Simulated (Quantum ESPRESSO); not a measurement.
Cu3Pt: equation of state with LDA

Crystal: Cu3Pt.

```xyz
4
Lattice="3.7100 0.0000 0.0000 0.0000 3.7100 0.0000 0.0000 0.0000 3.7100" Properties=species:S:1:pos:R:3 pbc="T T T"
Pt    0.0000    0.0000    0.0000
Cu    1.8550    1.8550    0.0000
Cu    1.8550    0.0000    1.8550
Cu    0.0000    1.8550    1.8550
```

```yaml
Program: Quantum ESPRESSO 7.5
Task: equation of state
Functional: LDA
Potentials_or_basis: GBRV 1.5 LDA
Cutoff: 762 eV
Density_cutoff: 6095 eV
k_mesh: 7 × 7 × 7
Occupations: fermi-dirac, width 0.05 eV
Spin: no spin polarisation
Form_of_the_LDA_correlation: PZ81
Mixing_beta: 0.5
Most_SCF_iterations: 120
SCF_threshold: 8e-10 Ry
```

The equilibrium volume is 11.99 Å³/atom (rough: see the caveat) and the bulk modulus is 218 GPa (rough).

Energy against volume, from the lowest point:
| volume (Å³/atom) | energy (meV/atom) |
| --- | --- |
| 12.000 | 0.00 |
| 12.256 | 3.70 |
| 12.511 | 13.92 |
| 12.766 | 29.83 |
| 13.022 | 50.72 |
| 13.277 | 75.99 |
| 13.532 | 105.15 |

All runs of the series together: 4.6 min on 2 threads of Arm Neoverse V1, on a shared host.

Caveat: the minimum lies near or beyond the end of the volumes run. The run has no spin-orbit coupling, so splittings on Pt are missing.
